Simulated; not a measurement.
GaN: from supercell energies to defect levels (Al on the Ga site)

Computed with an electronic-structure code, DFT PBE, scalar-relativistic, plane waves, PAW. Run with 420 eV cutoff, 2×2×2 k-mesh, shifted by half a step, Gaussian smearing of 0.01 eV, collinear spin in charge +1, -1 alone.

Host crystal, relaxed:

```
CELL_PARAMETERS angstrom
0.00000 2.27424 2.27424
2.27424 0.00000 2.27424
2.27424 2.27424 0.00000
ATOMIC_POSITIONS crystal
Ga 0.00000 0.00000 0.00000
N 0.75000 0.75000 0.75000
```

The Al on the Ga site was set at (0.000, 0.000, 0.000) of the host cell, in a supercell of 32 sites (376 Å³), relaxed at fixed cell in each charge q. The host's Kohn–Sham gap is 1.54 eV and its static dielectric constant 11.0 (mean). For each charge: the supercell's free energy over the neutral one with q electrons exchanged at the valence band top, F(q) − F(0) + qE_v; the image-charge term; and the term that aligns the potential far from the defect with the host's.

| q | F(q) − F(0) + qE_v (eV) | image charge (eV) | alignment (eV) |
| --- | --- | --- | --- |
| +1 | 0.670 | 0.262 | -0.303 |
| 0 | 0.000 | 0.000 | 0.000 |
| -1 | 2.908 | 0.262 | 0.129 |

Q: Add the terms and find the levels between neighbouring charges, ε(q/q′) = [A(q′) − A(q)]/(q − q′), with and without the two corrections.

A: A(q): 0.629 eV for +1, 0.000 eV for 0, 3.298 eV for -1.
```json
{"level": "(+1/0)", "corrected (eV over E_v)": "-0.63", "uncorrected (eV)": "-0.67"}
{"level": "(0/-1)", "corrected (eV over E_v)": "3.30", "uncorrected (eV)": "2.91"}
```

As a check, a point charge in a simple cubic cell of this volume has q²αe²/(2εL) = 0.257 q² eV (e² = 14.40 eV Å, α = 2.837, L = 7.22 Å); the shape of the real cell can change it somewhat. The term grows as q², so it pushes donor levels down and acceptor levels up. The program doubts the alignment for q = +1, -1, so levels beside it are uncertain by about that term.

Q: Which of these charges is lowest with the Fermi level at the valence band top, at mid-gap and at the conduction band bottom?

A: The line A(q) + qE_F that lies lowest gives the charge: 0 at E_F = 0.00 eV, 0 at E_F = 0.77 eV, 0 at E_F = 1.54 eV. (+1/0) and (0/-1) fall outside this Kohn–Sham gap, so the change of charge isn't reached within it; the real gap is usually wider and may hold a localised level, while a level that comes from a carrier in the host's bands only marks the band edge and moves with it. In charge +1, -1 the cell has partly filled levels, from a carrier spread over the host's bands, a defect level that the small cell broadens into a band, or a degenerate defect level that the symmetric start can't split, so the levels beside it are doubtful. In charge +1 the extra carrier may sit in the host's bands, sampled away from their edge; a term of -0.63 eV would put the level beside it at that edge (it also undoes corrections that don't apply to a spread carrier) and isn't included above. In charge -1 the extra carrier may sit in the host's bands, sampled away from their edge; a term of -1.76 eV would put the level beside it at that edge (it also undoes corrections that don't apply to a spread carrier) and isn't included above. Charges beyond those computed could lie lower near the band edges.

Q: The neutral defect forms at -1.79 eV with atoms taken from and returned to the elements. What are the formation energies at those three Fermi levels, and what share of sites would hold the defect at 1200 K with E_F at mid-gap, if the host still stood at that temperature?

A: E_f = E_f(0) + A(q) + qE_F = -1.79, -1.79, -1.79 eV. With E_f this low the dilute formula fails: it would go in as a solid solution, not as isolated defects, or these chemical potentials lie outside the host's range of stability. Both elements stand at their elemental potentials, a limit that the host or competing compounds often put out of reach. The small cell and the narrow Kohn–Sham gap leave errors of tenths of an eV or more.

This zinc-blende form isn't the usual stable structure of the compound.

Run times: 7 of the runs behind this took 1.9 to 40 s of wall time each (median 25 s), on 1 to 4 threads of Arm Neoverse V2 (where recorded). Among them: PBE single point, 6 s on 4 threads; PBE relaxation (3 runs), 25 to 40 s each on 4 threads. Launch command of the longest: `dft run input.yaml --threads 4 --pin off --max-ram 6144MiB --backend cpu --events-out ev --progress --plain --runs-dir out`. This isn't a like-for-like benchmark. Some machines were shared with other jobs. The program was a development build.
